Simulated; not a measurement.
LaGe3Rh: La vacancy

All numbers are calculated (PBE, no spin polarisation, no spin-orbit coupling; PAW set soft_2, 420 eV, k-mesh 3×3×3), not measured.

The relaxed host crystal (no gap at this level of theory):

```cif
data_structure
_symmetry_space_group_name_H-M 'P 1'
_symmetry_Int_Tables_number 1
_cell_length_a 5.9770
_cell_length_b 5.9770
_cell_length_c 5.9770
_cell_angle_alpha 136.144
_cell_angle_beta 136.144
_cell_angle_gamma 63.758
_cell_volume 101.14
loop_
_atom_site_label
_atom_site_type_symbol
_atom_site_fract_x
_atom_site_fract_y
_atom_site_fract_z
_atom_site_occupancy
Ge1 Ge 0.34151 0.84151 0.50000 1
Ge2 Ge 0.84151 0.34151 0.50000 1
Ge3 Ge 0.00039 0.00039 0.00000 1
La1 La 0.57944 0.57944 0.00000 1
Rh1 Rh 0.23894 0.23894 0.00000 1
```

Supercell of 25 atoms, rows of the matrix [[0,-2,-1],[-1,0,-2],[2,1,2]] times the cell vectors; La vacancy at (0.579, 0.579, 0.000) in fractions of the cell above. Atoms are relaxed at the host's cell, from a start shaken by 0.03 Å near the defect. The cell loses 1 of its 5 La, so this is a heavily defective crystal.

Problem. How does the lattice relax around the defect?

Solution. Distances from the empty La site (Å), by shell of the perfect crystal:

```
shell      perfect crystal    relaxed, charge 0
 8 Ge  3.27 (3.26 to 3.29)  3.19 (3.16 to 3.23)
 1 Rh                 3.46                 3.52
```

```json
{"charge": "0", "gap of the cell on the mesh (eV)": "0.00"}
```

Formation energy of the neutral defect: 3.96 eV, taking atoms from and to the elements' standard states (no corrections for gases), so it belongs to those chemical potentials alone.

Relaxed cell at charge 0:

```
LaGe3Rh V_La charge 0
1.0
    -6.6961    2.2320   -5.0754
    -2.2320   -6.6961    5.0754
     2.2320    6.6961    5.0754
Ge La Rh
15 4 5
Direct
  0.3050 0.5491 0.4485
  0.8930 0.9432 0.6424
  0.6995 0.1336 0.2321
  0.4983 0.3326 0.8322
  0.0989 0.7452 0.0446
  0.6993 0.6492 0.7426
  0.2993 0.0330 0.9328
  0.0988 0.2451 0.5445
  0.8986 0.4332 0.1319
  0.4986 0.8431 0.3483
  0.5989 0.3940 0.1935
  0.2092 0.8038 0.4122
  0.9886 0.0026 0.9928
  0.7899 0.1933 0.6031
  0.4082 0.6132 0.8018
  0.1989 0.3797 0.9784
  0.9991 0.5792 0.5791
  0.7995 0.7798 0.1789
  0.3984 0.1791 0.3787
  0.5990 0.6334 0.4326
  0.1906 0.0362 0.6333
  0.0074 0.2425 0.2439
  0.8011 0.4444 0.8355
  0.3967 0.8341 0.0417
```

Caveats: small supercell, so energies and levels can be off by tenths of an eV; one random start near the defect, so other minima are possible.

Wall time of the runs, where recorded: PBE single point (25 atoms), 4.9 s; PBE cell relaxation (5 atoms), 14 s; PBE relaxation (24 atoms), 57 s. They ran on 8 threads of Intel Xeon 6975P-C (Granite Rapids). Launch command: `dft run input.yaml --threads 8 --pin off --max-ram 14336MiB --backend cpu --events-out ev --progress --plain --runs-dir out`. Each time covers all that its run computed. The machines were shared, and the program was a development build.
